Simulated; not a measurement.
TaRu:

```
Ta Ru
1.0
     3.05300    0.00000    0.00000
     0.00000    3.05300    0.00000
     0.00000    0.00000    3.38900
Ta Ru
1 1
Direct
  0.50000 0.50000 0.50000
  0.00000 0.00000 0.00000
```

Base run:

```yaml
Program: an electronic-structure code
Functional: PBE
Potentials_or_basis: all-electron LAPW, scalar-relativistic
Cutoff: 275 eV (chosen from the basis error)
Basis_error_allowed: 0.001 eV/atom
k_mesh: 9 × 9 × 8
Occupations: gaussian, width 0.05 eV
Spin: no spin polarisation
```

Its results: band gap on the k mesh none (metal or under the smearing width); pressure 3.4 GPa.

The run is repeated on the same cell with these changes: functional from PBE to LDA. What comes out?

Band gap on the k mesh none (metal or under the smearing width); pressure -10.4 GPa.

LDA binds more tightly than PBE, so the same cell stands under less pressure.

Wall-clock times with 2 atoms in the input: PBE single point, 46 s; LDA single point, 46 s. They ran on one thread of Arm Neoverse V1. Each time covers all that its run computed. The hosts were shared, so the times are rough. The program was a development build.
